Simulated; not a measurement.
Below is a relaxed structure of SnSe. The cell was found from a structure generator's guess, not taken from experiment.

Method: DFT PBE, scalar-relativistic, plane waves, PAW. Cutoff 420 eV, Γ-centred mesh, Gaussian smearing, no spin polarisation.

```
CELL_PARAMETERS angstrom
5.10970 0.00000 0.00000
-2.55485 4.42513 0.00000
0.00000 0.00000 6.16833
ATOMIC_POSITIONS crystal
Sn 0.66667 0.33333 0.45572
Sn 0.33333 0.66667 0.95572
Se 0.66667 0.33333 0.92014
Se 0.33333 0.66667 0.42014
```

The zero of energy is the elements' standard structures at the same level; no fitted shifts are applied. The references include grey tin.

(1) Find its symmetry and describe it.

(2) How far does it lie from the elements in energy?

(3) Is it a metal?

(4) From what recipe could a structure generator have reached it?

Results:

(1) P6_3mc (No. 186). Conventional cell: a = 5.110 Å, c = 6.168 Å. Sn is surrounded by 4 Se at 2.86–2.96 Å and 1 Se at 3.30 Å; Se is surrounded by 4 Sn at 2.86–2.96 Å and 1 Sn at 3.30 Å.

(2) −0.337 eV/atom.

(3) No, the gap on the 6×6×6 mesh is 0.74 eV.

(4) One such recipe: species swapped into a database cell of CdSe (P6_3mc, No. 186). Other recipes can lead to the same cell.

The last run used a 6×6×6 mesh for its 4-atom cell and Gaussian smearing of 0.02 eV. Kohn–Sham gaps at this level usually fall short of measured ones. The reference form of Se is held partly by dispersion forces, which this level lacks. Symmetry constrained the relaxation, so the result can be a saddle point. Another cell of SnSe relaxed alike, in Pnma (a cell as deposited in COD), lies 102 meV/atom lower, so this cell isn't the stable form at this level.

Wall-clock times, where recorded: PBE single point (4 atoms), 5.5 s; PBE cell relaxation (3 runs, 4 to 8 atoms), 40 s to 4.4 min each. They ran on one thread of Intel Xeon 6975P-C (Granite Rapids). Launch command: `dft run input.yaml --threads 1 --pin off --max-ram 2560MiB --backend cpu --events-out ev --progress --plain --runs-dir out`. This isn't a like-for-like benchmark. The hosts were shared with other jobs. The program was a development build.
